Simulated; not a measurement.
Point defect: Pb on a Mg site in MgS

The calculation used DFT PBE, scalar-relativistic, plane waves, PAW. Run with 420 eV cutoff, 2×2×2 k-mesh, shifted by half a step, Gaussian smearing of 0.01 eV, collinear spin in charge +1 alone.

Host crystal, relaxed:

```
CELL_PARAMETERS angstrom
0.00000 2.61488 2.61488
2.61488 0.00000 2.61488
2.61488 2.61488 0.00000
ATOMIC_POSITIONS crystal
Mg 0.00000 0.00000 0.00000
S 0.50000 0.50000 0.50000
```

Supercell of 32 atoms, rows in host cell vectors: -1 -1 3; -1 -1 -1; 3 -1 -1. Atoms relax at the host's cell, keeping the symmetry that the supercell leaves at the site. The cell is small, so energies carry finite-size errors of tenths of an eV. The host's Kohn–Sham gap is 2.76 eV. Atoms are taken from and returned to the elements' standard states. Charged cells are corrected for image charges with the computed static dielectric tensor (mean 16.4) and aligned with the host's potential at far atoms (alignment terms reach 0.70 eV; the program doubts the alignment in some charges, where it is up to 0.70 eV). No band-filling term is added, and the Fermi level counts from the host's valence band top.

Spin-orbit coupling is left out, which matters for the bands and energies of heavy elements.

Defect: Pb on a Mg site at (0.000, 0.000, 0.000) of the host cell.

Question: What is the formation energy of the neutral defect?

Answer: 2.91 eV.

Question: Does the neutral defect carry a moment, and how do its surroundings relax?

Answer: The neutral run had no spin polarisation, so a moment wasn't tested. The nearest neighbours before are 6 S at 2.62 Å; after relaxation the atoms near the site are 6 S at 2.77 Å; the largest move is 0.16 Å.

Question: Charges +2, +1, 0 were computed. Which is stable where in the gap?

Answer: Among the charges computed the stable one is +2 at the valence band top, changing to +1 at 0.09 eV, changing to 0 at 0.27 eV. In charge +1 the cell has partly filled bands: a level of the defect may be part filled, the carrier may sit in the host's bands, or levels may cross between the k points, so transitions that involve it are doubtful. Levels between neighbouring charges: (+2/+1) 0.09 eV, (+1/0) 0.27 eV.

Timing: 7 of the runs behind this took 3.5 to 25 s of wall time each (median 7.4 s), on 1 to 10 threads of Arm Neoverse V1 or Intel Xeon Platinum 8259CL (Skylake/Cascade Lake), where recorded. Of these: PBE single point, 6.3 s on 4 threads; PBE relaxation (3 runs), 7.4 to 13 s each on 4 threads. Launch command of the longest: `dft run input.yaml --threads 10 --pin off --max-ram 40960MiB --backend cpu --events-out ev --progress --plain --runs-dir out`. Each time covers all that its run computed. Some machines were shared, so the times are rough. The program was a development build.
